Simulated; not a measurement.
**GaAs (F-43m): from the first guess to the electronic structure**

Aim: bring GaAs (F-43m) to zero pressure, then compute its bands, density of states and charges.

Program: an electronic-structure code. Level of theory: DFT PBEsol, scalar-relativistic, plane waves, PAW. These are calculated values, not measurements.

## (1) The structure to begin with

Symmetry: F-43m, No. 216, cubic system. Conventional cell: a = 5.672 Å, b = 5.672 Å, c = 5.672 Å, α = 90.00°, β = 90.00°, γ = 90.00°. Ga (site symmetry -43m) has 4 As at 2.46 Å as nearest neighbours. As (site symmetry -43m) has 4 Ga at 2.46 Å as nearest neighbours.

Structure file:

```
CELL_PARAMETERS angstrom
0.00000 2.83624 2.83624
2.83624 0.00000 2.83624
2.83624 2.83624 0.00000
ATOMIC_POSITIONS crystal
Ga 0.00000 0.00000 0.00000
As 0.75000 0.75000 0.75000
```

## (2) At the starting volume

Input file input.yaml:

```yaml
crystal:
  lattice:
    - [0.0, 2.8362415972, 2.8362415972]
    - [2.8362415972, 0.0, 2.8362415972]
    - [2.8362415972, 2.8362415972, 0.0]
  atoms:
    - { symbol: Ga, position: [0.0, 0.0, 0.0] }
    - { symbol: As, position: [0.75, 0.75, 0.75] }
basis:
  ecutwfc: 420
  ecutrho_ratio: 4
kpoints:
  mp_grid: { grid: [10, 10, 10] }
hamiltonian:
  xc: pbesol
scf:
  occupations: { method: gaussian, width: 0.05 }
output:
  forces: true
  stress: true
  eigenvalues: true
```

After this run come: A step to a new volume; Next volume: 22.654 Å³/atom; The electronic structure.

What does the calculation give? Wanted: space group; conventional cell; volume; pressure; gap.

The runs gave:

```
         quantity                                                                      value
      space group                                                            F-43m (No. 216)
conventional cell  a = 5.659 Å, b = 5.659 Å, c = 5.659 Å, α = 90.00°, β = 90.00°, γ = 90.00°
           volume                                                             22.654 Å³/atom
         pressure                                                                   0.00 GPa
              gap                                                0.42 eV on the path, direct
```

**Reading.** Over the 3 runs shown the cell moved from 22.82 to 22.65 Å³/atom, a change of -0.7 %, where the pressure is zero within 0.01 GPa. It has a direct gap of 0.42 eV on the path (valence top at Γ, conduction bottom at Γ); the top 1 eV of the valence band is led by As 4p (77 % of the projected weight), the lowest 1.5 eV of the conduction band by Ga 4p (35 % of the projected weight, then Ga 4s with 26 %). It is the Kohn-Sham gap of a semilocal functional; such gaps usually fall short of measured ones. A measured lattice constant a of GaAs is 5.65325 Å (298 K; a printed reference work, textbook); the calculated 5.659 Å misses it by +0.1 %. The calculation is for 0 K without zero-point motion. A measured gap of GaAs is 1.418 eV (direct; 300 K; “Evidence of valence band perturbations in GaAsN/GaAs(001): A combined variable-angle spectroscopic ellipsometry and modulated photoreflectance investigation”, 2008, arxiv:0805.2212); the calculated 0.42 eV misses it by -70.3 %. 3 values of this kind are on record (1.412 to 1.51 eV); this one was drawn at random among those near their median, those with a stated uncertainty first.

**Sources of the measured values.**

From a printed reference work, textbook, for a bulk crystal of GaAs at 298 K: lattice constant a 5.65325 ± 0.00002 Å.

From “Evidence of valence band perturbations in GaAsN/GaAs(001): A combined variable-angle spectroscopic ellipsometry and modulated photoreflectance investigation”, 2008, arxiv:0805.2212, for a bulk crystal of GaAs at 300 K: band gap 1.418 ± 0.005 eV (direct).

Run times: 4 timed runs behind this (PBEsol single point; inputs of 2 atoms) took 1.7 to 8.2 s of wall time each, on 4 threads (processor not recorded). The program was a development build.
